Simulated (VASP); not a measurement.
# HfO2 (Fm-3m) in VASP: single point with r2SCAN

Aim: the single point of HfO2 with r2SCAN.

All numbers are computed with VASP 6.6.1; they aren't measurements. Logs are shortened: lines on timing, memory, paths and dates and some standing lists are left out, and cuts for length are marked.

### 1 The crystal as given

It takes space group Fm-3m (No. 225, cubic). The conventional cell has a = 5.184 Å, b = 5.184 Å, c = 5.184 Å, α = 90.00°, β = 90.00°, γ = 90.00°. Hf (site symmetry m-3m) is surrounded by 8 O at 2.24 Å. O (site symmetry -43m) has 4 Hf at 2.24 Å as nearest neighbours.

Measurements of this composition are mostly on another form, of space group No. 14.

### 2 Single point, r2SCAN

Input file POSCAR:

```
HfO2
1.0
    0.0000000000      2.5921560000      2.5921560000
    2.5921560000      0.0000000000      2.5921560000
    2.5921560000      2.5921560000      0.0000000000
Hf O
1 2
Direct
    0.0000000000      0.0000000000      0.0000000000
    0.2500000000      0.2500000000      0.2500000000
    0.7500000000      0.7500000000      0.7500000000
```

Input file INCAR.step1:

```
SYSTEM = HfO2
  ALGO = Normal
  EDIFF = 1E-4
  ENCUT = 520
  GGA = PE
  ISMEAR = -5
  LASPH = .True.
  LCHARG = .False.
  LMAXMIX = 4
  LREAL = .False.
  LWAVE = .True.
  NBANDS = 18
  NELM = 80
  PREC = Accurate
  SIGMA = 0.1
```

Input file INCAR.step2:

```
SYSTEM = HfO2
  ALGO = Normal
  EDIFF = 1E-6
  ENCUT = 520
  ISIF = 2
  ISMEAR = -1
  ISTART = 1
  LASPH = .True.
  LCHARG = .False.
  LMAXMIX = 4
  LMIXTAU = .True.
  LORBIT = 10
  LREAL = .False.
  LWAVE = .False.
  METAGGA = R2SCAN
  NBANDS = 18
  NELM = 80
  PREC = Accurate
  SIGMA = 0.1
```

Input file KPOINTS:

```
k-points
0
Gamma
  9 9 9
  0 0 0
```

Potentials or basis: VASP PAW PBE potentials, release 64 (Hf_pv, O).

Started as:

```
> cat potpaw_PBE.64/Hf_pv/POTCAR potpaw_PBE.64/O/POTCAR > POTCAR
> cp INCAR.step1 INCAR
> mpirun -np 1 vasp_std > vasp.out
> cp INCAR.step2 INCAR
> mpirun -np 1 vasp_std > vasp.out
```

OUTCAR:

```text
SYSTEM = HfO2
   EDIFF = 1E-6
   ENCUT = 520
   ISIF = 2
   ISMEAR = -1
   ISTART = 1
   LASPH = .True.
   LORBIT = 10
   LREAL = .False.
   METAGGA = R2SCAN
   NELM = 80
   PREC = Accurate

 ion  position               nearest neighbor table
   1  0.000  0.000  0.000-   3 2.24   3 2.24   3 2.24   2 2.24   3 2.24   2 2.24   2 2.24   2 2.24

   2  0.250  0.250  0.250-   1 2.24   1 2.24   1 2.24   1 2.24
   3  0.750  0.750  0.750-   1 2.24   1 2.24   1 2.24   1 2.24

  LATTYP: Found a face centered cubic cell.
 ALAT       =     5.1843120000

  Lattice vectors:

 A1 = (   0.0000000000,   2.5921560000,   2.5921560000)
 A2 = (   2.5921560000,   0.0000000000,   2.5921560000)
 A3 = (   2.5921560000,   2.5921560000,   0.0000000000)

Analysis of symmetry for initial positions (statically):
=====================================================================
 Subroutine PRICEL returns:
 Original cell was already a primitive cell.

 Routine SETGRP: Setting up the symmetry group for a
 face centered cubic supercell.

 Subroutine GETGRP returns: Found 48 space group operations
 (whereof 48 operations were pure point group operations)
 out of a pool of 48 trial point group operations.

The static configuration has the point symmetry O_h .

Analysis of symmetry for dynamics (positions and initial velocities):
=====================================================================
 Subroutine PRICEL returns:
 Original cell was already a primitive cell.

 Routine SETGRP: Setting up the symmetry group for a
 face centered cubic supercell.

 Subroutine GETGRP returns: Found 48 space group operations
 (whereof 48 operations were pure point group operations)
 out of a pool of 48 trial point group operations.

The dynamic configuration has the point symmetry O_h .

 Subroutine INISYM returns: Found 48 space group operations
 (whereof 48 operations are pure point group operations),
 and found     1 'primitive' translations

----------------------------------------------------------------------------------------

                                     Primitive cell

  volume of cell :      34.8348

  direct lattice vectors                    reciprocal lattice vectors
     0.000000000  2.592156000  2.592156000    -0.192889625  0.192889625  0.192889625
     2.592156000  0.000000000  2.592156000     0.192889625 -0.192889625  0.192889625
     2.592156000  2.592156000  0.000000000     0.192889625  0.192889625 -0.192889625

  length of vectors
     3.665862171  3.665862171  3.665862171     0.334094632  0.334094632  0.334094632

  position of ions in fractional coordinates (direct lattice)
     0.000000000  0.000000000  0.000000000
     0.250000000  0.250000000  0.250000000
     0.750000000  0.750000000  0.750000000

  ion indices of the primitive-cell ions
   primitive index   ion index
                 1           1
                 2           2
                 3           3

----------------------------------------------------------------------------------------

 KPOINTS: k-points

Automatic generation of k-mesh.
 Grid dimensions read from file:
 generate k-points for:    9    9    9

 Generating k-lattice:

  Cartesian coordinates                     Fractional coordinates (reciprocal lattice)
    -0.021432181  0.021432181  0.021432181     0.111111111  0.000000000  0.000000000
     0.021432181 -0.021432181  0.021432181     0.000000000  0.111111111  0.000000000
     0.021432181  0.021432181 -0.021432181     0.000000000  0.000000000  0.111111111

  Length of vectors
     0.037121626  0.037121626  0.037121626

  Shift w.r.t. Gamma in fractional coordinates (k-lattice)
     0.000000000  0.000000000  0.000000000

 Subroutine IBZKPT returns following result:
 ===========================================

 Found     35 irreducible k-points:

 Following reciprocal coordinates:
            Coordinates               Weight
  0.000000  0.000000  0.000000      1.000000
  0.111111  0.000000  0.000000      8.000000
  0.222222  0.000000  0.000000      8.000000
  0.333333  0.000000  0.000000      8.000000
  0.444444  0.000000  0.000000      8.000000
  0.111111  0.111111  0.000000      6.000000
[... 16 lines left out ...]
 -0.333333  0.333333  0.000000     12.000000
  0.444444  0.444444  0.000000      6.000000
 [... further k-points ...]
   k-points           NKPTS =     35   k-points in BZ     NKDIM =     35   number of bands    NBANDS=     18
   number of dos      NEDOS =    301   number of ions     NIONS =      3
   total plane-waves  NPLWV =  21952
   dimension x,y,z NGX =    28 NGY =   28 NGZ =   28
   dimension x,y,z NGXF=    56 NGYF=   56 NGZF=   56
   ions per type =               1   2
   NGX,Y,Z   is equivalent  to a cutoff of  12.70, 12.70, 12.70 a.u.
   NGXF,Y,Z  is equivalent  to a cutoff of  25.40, 25.40, 25.40 a.u.
 SYSTEM =  HfO2
   PREC   = accura    normal or accurate (medium, high low for compatibility)
   ISTART =      1    job   : 0-new  1-cont  2-samecut
   ICHARG =      0    charge: 1-file 2-atom 10-const
   ISPIN  =      1    spin polarized calculation?
   LNONCOLLINEAR =      F non collinear calculations
   LSORBIT =      F    spin-orbit coupling
   LASPH  =      T    aspherical Exc in radial PAW
   ENCUT  =  520.0 eV  38.22 Ry    6.18 a.u.   6.82  6.82  6.82*2*pi/ulx,y,z
   NELM   =     80;   NELMIN=  2; NELMDL=  0     # of ELM steps
   EDIFF  = 0.1E-05   stopping-criterion for ELM
   LREAL  =      F    real-space projection
   EDIFFG = 0.1E-04   stopping-criterion for IOM
   NSW    =      0    number of steps for IOM
   IBRION =     -1    ionic relax: 0-MD 1-quasi-New 2-CG
   NFREE  =      0    steps in history (QN), initial steepest desc. (CG)
   ISIF   =      2    stress and relaxation
   ISYM   =      2    0-nonsym 1-usesym 2-fastsym
   POTIM  = 0.5000    time-step for ionic-motion
   TEBEG  =    0.0;   TEEND  =   0.0 temperature during run
   PSTRESS=    0.0 pullay stress
   NELECT =      22.0000    total number of electrons
   NUPDOWN=      -1.0000    fix difference up-down
   EMIN   =  10.00;   EMAX   =-10.00  energy-range for DOS
   EFERMI =   0.00;   METHOD = LEGACY
   ISMEAR =    -1;   SIGMA  =   0.10  broadening in eV -4-tet -1-fermi 0-gaus
   EFERMI_NEDOS =   21; number of points for ismear=-14 and -15
   IALGO  =     38    algorithm
   IMIX   =      4    mixing-type and parameters
     AMIX     =   0.40;   BMIX     =  1.00
     AMIX_MAG =   1.60;   BMIX_MAG =  1.00
  volume/ion in A,a.u.               =      11.61        78.36
  Fermi-wavevector in a.u.,A,eV,Ry     =   1.404574  2.654260 26.841952  1.972828
  Thomas-Fermi vector in A             =   2.527122
   LORBIT       =     10    0 simple, 1 ext, 2 COOP (PROOUT), +10 PAW based schemes
   METAGGA = R2SCAN    functional components
   LHFCALC =     F    Hartree Fock is set to
   AEXX    =    0.0000 exact exchange contribution
   IVDW    =     0    specifies the selected vdW correction
   LEPSILON=     F    determine dielectric tensor
   LRPA    =     F    only Hartree local field effects (RPA)
 non-spin polarized calculation
  energy-cutoff  :      520.00
  volume of cell :       34.83
 maximum number of plane-waves:       955
   NGX = 13   NGY = 13   NGZ = 13

 number of electron      21.9999997 magnetization

 Free energy of the ion-electron system (eV)
  ---------------------------------------------------
  ext. energy  EPLUGINS =         0.00000000
  ---------------------------------------------------
  free energy    TOTEN  =       -68.35526864 eV

  energy without entropy =      -68.35526864  energy(sigma->0) =      -68.35526864

 E-fermi :   5.3853     XC(G=0): -12.1940

 val. band max:        3.3101759749   @ k =  -0.4444   0.4444   0.0000
 cond. band min:       7.5055279531   @ k =   0.4444   0.4444   0.0000
 fundamental gap:      4.1953519782
 Fermi energy:         5.3852778970

 k-point     1 :       0.0000    0.0000    0.0000
  band No.  band energies     occupation
      1     -27.6363      2.00000
      2     -27.6363      2.00000
      3     -27.6363      2.00000
      4     -15.9616      2.00000
      5     -13.2823      2.00000
      6      -1.6760      2.00000
[... 10 lines left out ...]
     17      13.5053      0.00000
     18      15.5814      0.00000

 k-point     2 :       0.1111    0.0000    0.0000
  band No.  band energies     occupation
      1     -27.6756      2.00000
      2     -27.6406      2.00000
      3     -27.6406      2.00000
      4     -15.8217      2.00000
      5     -13.3955      2.00000
      6      -1.5640      2.00000
[... 10 lines left out ...]
     17      13.3135      0.00000
     18      15.5798      0.00000

 k-point     3 :       0.2222    0.0000    0.0000
  band No.  band energies     occupation
      1     -27.7727      2.00000
      2     -27.6514      2.00000
      3     -27.6514      2.00000
      4     -15.4667      2.00000
      5     -13.6569      2.00000
      6      -1.2710      2.00000
[... 10 lines left out ...]
     17      12.9278      0.00000
     18      15.5729      0.00000

 k-point     4 :       0.3333    0.0000    0.0000
  band No.  band energies     occupation
      1     -27.8792      2.00000
      2     -27.6637      2.00000
      3     -27.6637      2.00000
      4     -15.0770      2.00000
      5     -13.8953      2.00000
      6      -0.9246      2.00000
[... 10 lines left out ...]
     17      12.9596      0.00000
     18      15.5017      0.00000

 k-point     5 :       0.4444    0.0000    0.0000
  band No.  band energies     occupation
      1     -27.9466      2.00000
      2     -27.6716      2.00000
      3     -27.6716      2.00000
      4     -14.8639      2.00000
      5     -13.9845      2.00000
      6      -0.6971      2.00000
[... 10 lines left out ...]
     17      12.8223      0.00000
     18      15.5252      0.00000

 k-point     6 :       0.1111    0.1111    0.0000
  band No.  band energies     occupation
      1     -27.6792      2.00000
      2     -27.6468      2.00000
      3     -27.6468      2.00000
      4     -15.7735      2.00000
      5     -13.4334      2.00000
      6      -1.5594      2.00000
[... 10 lines left out ...]
     17      13.2530      0.00000
     18      15.5788      0.00000

 k-point     7 :       0.2222    0.1111    0.0000
  band No.  band energies     occupation
      1     -27.7511      2.00000
      2     -27.6591      2.00000
      3     -27.6575      2.00000
      4     -15.4846      2.00000
      5     -13.6453      2.00000
      6      -1.3528      2.00000
[... 10 lines left out ...]
     17      13.0014      0.00000
     18      15.5752      0.00000

 k-point     8 :       0.3333    0.1111    0.0000
  band No.  band energies     occupation
      1     -27.8481      2.00000
      2     -27.6745      2.00000
      3     -27.6716      2.00000
      4     -15.0940      2.00000
      5     -13.8921      2.00000
      6      -1.0354      2.00000
[... 10 lines left out ...]
     17      13.1473      0.00000
     18      15.5619      0.00000
[... 229 lines left out ...]
     17      13.8105      0.00000
     18      15.5686      0.00000

 k-point    20 :       0.3333    0.3333    0.0000
  band No.  band energies     occupation
      1     -27.8973      2.00000
      2     -27.7032      2.00000
      3     -27.7032      2.00000
      4     -14.6660      2.00000
      5     -14.1440      2.00000
      6      -1.6663      2.00000
[... 10 lines left out ...]
     17      13.0634      0.00000
     18      15.5744      0.00000

 k-point    21 :       0.4444    0.3333    0.0000
  band No.  band energies     occupation
      1     -27.9322      2.00000
      2     -27.7301      2.00000
      3     -27.7120      2.00000
      4     -14.4110      2.00000
      5     -14.2642      2.00000
      6      -2.1385      2.00000
[... 10 lines left out ...]
     17      14.4677      0.00000
     18      15.5761      0.00000

 k-point    22 :      -0.4444    0.3333    0.0000
  band No.  band energies     occupation
      1     -27.9211      2.00000
      2     -27.7823      2.00000
      3     -27.7096      2.00000
      4     -14.3746      2.00000
      5     -14.2204      2.00000
      6      -2.1553      2.00000
[... 10 lines left out ...]
     17      15.5567      0.00000
     18      15.6786      0.00000

 k-point    23 :      -0.3333    0.3333    0.0000
  band No.  band energies     occupation
      1     -27.8637      2.00000
      2     -27.8404      2.00000
      3     -27.6971      2.00000
      4     -14.4217      2.00000
      5     -14.2021      2.00000
      6      -1.7897      2.00000
[... 10 lines left out ...]
     17      15.4136      0.00000
     18      15.5683      0.00000

 k-point    24 :       0.4444    0.4444    0.0000
  band No.  band energies     occupation
      1     -27.9682      2.00000
      2     -27.7227      2.00000
      3     -27.7227      2.00000
      4     -14.3582      2.00000
      5     -14.2306      2.00000
      6      -2.6176      2.00000
[... 10 lines left out ...]
     17      15.4214      0.00000
     18      15.5936      0.00000

 [... further k-points ...]
[... 5 lines left out ...]
  --------------------------------------------------------------------------------------
  -------------------------------------------------------------------------------------
  Total       -4.4300895     -4.4300895     -4.4300895     -0.0000000      0.0000000     -0.0000000
  in kB     -203.7556607   -203.7556607   -203.7556607     -0.0000000      0.0000000     -0.0000000
  external PRESSURE =    -203.7556607 kB  Pullay stress =       0.0000000 kB

 VOLUME and BASIS-vectors are now :
 -----------------------------------------------------------------------------
  energy-cutoff  :      520.00
  volume of cell :       34.83
      direct lattice vectors                 reciprocal lattice vectors
     0.000000000  2.592156000  2.592156000    -0.192889625  0.192889625  0.192889625
     2.592156000  0.000000000  2.592156000     0.192889625 -0.192889625  0.192889625
     2.592156000  2.592156000  0.000000000     0.192889625  0.192889625 -0.192889625

 POSITION                                       TOTAL-FORCE (eV/Angst)
 -----------------------------------------------------------------------------------
      0.00000      0.00000      0.00000         0.000000      0.000000     -0.000000
      1.29608      1.29608      1.29608         0.000000      0.000000      0.000000
      3.88823      3.88823      3.88823        -0.000000     -0.000000     -0.000000
 -----------------------------------------------------------------------------------
    total drift:                                0.000000      0.000000      0.000000

  FREE ENERGIE OF THE ION-ELECTRON SYSTEM (eV)
  ---------------------------------------------------
  free  energy   TOTEN  =       -68.3552686386 eV

  energy  without entropy=      -68.3552686384  energy(sigma->0) =      -68.35526864

 total charge

# of ion       s       p       d       tot
------------------------------------------
    1        0.278   6.491   1.217   7.987
    2        1.563   3.540   0.000   5.103
    3        1.563   3.540   0.000   5.103
--------------------------------------------------
tot          3.404  13.571   1.217  18.192
```

It took 44 s on 1 thread of Intel Xeon 6975P-C (Granite Rapids), shared host; peak memory 0.17 GiB.

What came out:

| Item | Value |
| --- | --- |
| Free energy | -68.3553 eV |
| Pressure | -20.4 GPa |
| Band gap on the k mesh | 4.20 eV, indirect (least direct gap 4.30 eV) |
| Valence electrons inside the program's atomic spheres | Hf 7.99; O 5.10 |

Caveat: so large a pressure means that the cell lies far from this level's equilibrium, or that cutoff or potentials fall short; the potentials were made for another functional, which shifts forces and pressure; spin-orbit coupling is left out, which moves the levels of the heavy elements; an odd mesh through Γ misses points on the zone boundary, where band edges often lie.
